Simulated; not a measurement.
The calculation used DFT PBE, scalar-relativistic, plane waves, PAW. Settings: cutoff 420 eV, Γ-centred meshes spaced at most about 0.3 Å⁻¹, and about 0.25 Å⁻¹ or finer for metals (2π included), Gaussian smearing. Spin is collinear.

All energies are static (0 K, no zero-point motion).

Two relaxed structures of EuCd:

A. (parallel moments up to 6.9 μB)

```
Eu Cd
1.0
     0.00000    3.31188    3.31188
     3.31188    0.00000    3.31188
     3.31188    3.31188    0.00000
Eu Cd
1 1
Direct
  0.50000 0.50000 0.50000
  0.00000 0.00000 0.00000
```

B. (parallel moments up to 6.8 μB)

```
Eu Cd
1.0
     3.93546    0.00000    0.00000
     0.00000    3.93546    0.00000
     0.00000    0.00000    3.93546
Eu Cd
1 1
Direct
  0.50000 0.50000 0.50000
  0.00000 0.00000 0.00000
```

Question: Which is lower in energy, and by how much?

Answer: B is lower, by 255 meV/atom. A has the rock salt type, space group Fm-3m (No. 225), 36.3 Å³/atom and no gap on its mesh; B has the caesium chloride type, space group Pm-3m (No. 221), 30.5 Å³/atom and no gap. Counting all near atoms (those within 1.25 times the shortest distance at each site; a plus sign parts nearer from farther groups), A has Eu 6, Cd 6 and B has Eu 8+6, Cd 8+6. The denser one is the lower, and pressure would at first widen the difference. Origin: A, invented; B, reached from a Materials Project cell.

The 4f shell of Eu is treated without a Hubbard U, which places its levels poorly. The magnetic state reached may not be the lowest. Cells relaxed within their symmetry can be saddle points. Some candidate types were left out of the draw beforehand, so a known form may be missing.
